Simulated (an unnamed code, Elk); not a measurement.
## Core levels of CuI

```yaml
crystal:
  lattice:
    - [4.31000, 0.00000, 0.00000]
    - [-2.15500, 3.73257, 0.00000]
    - [0.00000, 0.00000, 7.09000]
  atoms:
    - { symbol: Cu, position: [0.33333, 0.66667, 0.00000] }
    - { symbol: Cu, position: [0.66667, 0.33333, 0.50000] }
    - { symbol: I, position: [0.33333, 0.66667, 0.38500] }
    - { symbol: I, position: [0.66667, 0.33333, 0.88500] }
```

Atoms are numbered in the order listed.

Conventional cell: a = 4.310 Å, b = 4.310 Å, c = 7.090 Å, α = 90.00°, β = 90.00°, γ = 120.00°. Around Cu (atom 1) lie 4 I at 2.62 to 2.73 Å. I (atom 3) has 4 Cu at 2.62 to 2.73 Å as nearest neighbours.

The cell is COD entry 9008867, as deposited and not checked against the literature; nothing was relaxed.

These are results of Elk 11.2.3 with local patches, DFT, PBE, all-electron APW+lo, Dirac cores, scalar-relativistic bands, not measurements.

The runs use a Γ-centred 9×9×5 k mesh, Fermi–Dirac smearing of 0.0544 eV, R·Kmax = 8 on the mean sphere radius, lmax = 10, no spin polarisation; the unnamed code's LAPW agrees with Elk's plain run of this crystal within 0.15 eV in the gap (where the two part, Elk's levels and gaps are left out).

Levels are Kohn–Sham eigenvalues in eV below the valence-band top. Cores are solved by the Dirac equation on point nuclei, without Breit or QED terms; the bands are scalar-relativistic. These are initial-state values: measured binding energies are usually larger (except deep s levels of the heaviest atoms), while splittings and shifts carry over better.

Cu1 (sphere radius 2.18 bohr, 27.71 e inside): 1s 8845.9, 2s 1059.06, 2p1/2 927.34, 2p3/2 906.84, 3s 111.44
I3 (sphere radius 2.37 bohr, 50.20 e inside): 1s 32956.6, 2s 5086.5, 2p1/2 4771.9, 2p3/2 4473.2, 3s 1023.06, 3p1/2 893.05, 3p3/2 836.83, 3d3/2 607.87, 3d5/2 596.05, 4s 175.90, 4p1/2 130.54, 4p3/2 119.60

Q: What are the spin–orbit splittings of the core shells of Cu1?

A: 2p 20.5 eV.

Shifts from these values (positive: deeper below the valence-band top) under changes of the run:

```json
{"change": "volume scaled by 0.96", "Cu1 1s (eV)": "+0.14", "Cu1 3s (eV)": "+0.16", "I3 1s (eV)": "+0.08", "I3 4p3/2 (eV)": "+0.09"}
{"change": "volume scaled by 0.99", "Cu1 1s (eV)": "+0.04", "Cu1 3s (eV)": "+0.04", "I3 1s (eV)": "+0.02", "I3 4p3/2 (eV)": "+0.02"}
{"change": "volume scaled by 1.02", "Cu1 1s (eV)": "-0.07", "Cu1 3s (eV)": "-0.07", "I3 1s (eV)": "-0.04", "I3 4p3/2 (eV)": "-0.04"}
{"change": "volume scaled by 1.06", "Cu1 1s (eV)": "-0.19", "Cu1 3s (eV)": "-0.21", "I3 1s (eV)": "-0.12", "I3 4p3/2 (eV)": "-0.13"}
{"change": "volume scaled by 0.94", "Cu1 1s (eV)": "+0.22", "Cu1 3s (eV)": "+0.25", "I3 1s (eV)": "+0.13", "I3 4p3/2 (eV)": "+0.14"}
{"change": "volume scaled by 0.98", "Cu1 1s (eV)": "+0.07", "Cu1 3s (eV)": "+0.08", "I3 1s (eV)": "+0.04", "I3 4p3/2 (eV)": "+0.05"}
{"change": "volume scaled by 1.01", "Cu1 1s (eV)": "-0.03", "Cu1 3s (eV)": "-0.04", "I3 1s (eV)": "-0.02", "I3 4p3/2 (eV)": "-0.02"}
{"change": "volume scaled by 1.04", "Cu1 1s (eV)": "-0.13", "Cu1 3s (eV)": "-0.14", "I3 1s (eV)": "-0.08", "I3 4p3/2 (eV)": "-0.09"}
```

Wall time of the runs with 4 atoms in the input: unnamed code, 6.3 min. They ran on one thread of various Arm Neoverse and Intel Xeon processors (where recorded). The times give a sense of scale. Some hosts were shared, so the times are rough. The unnamed code was a development build.
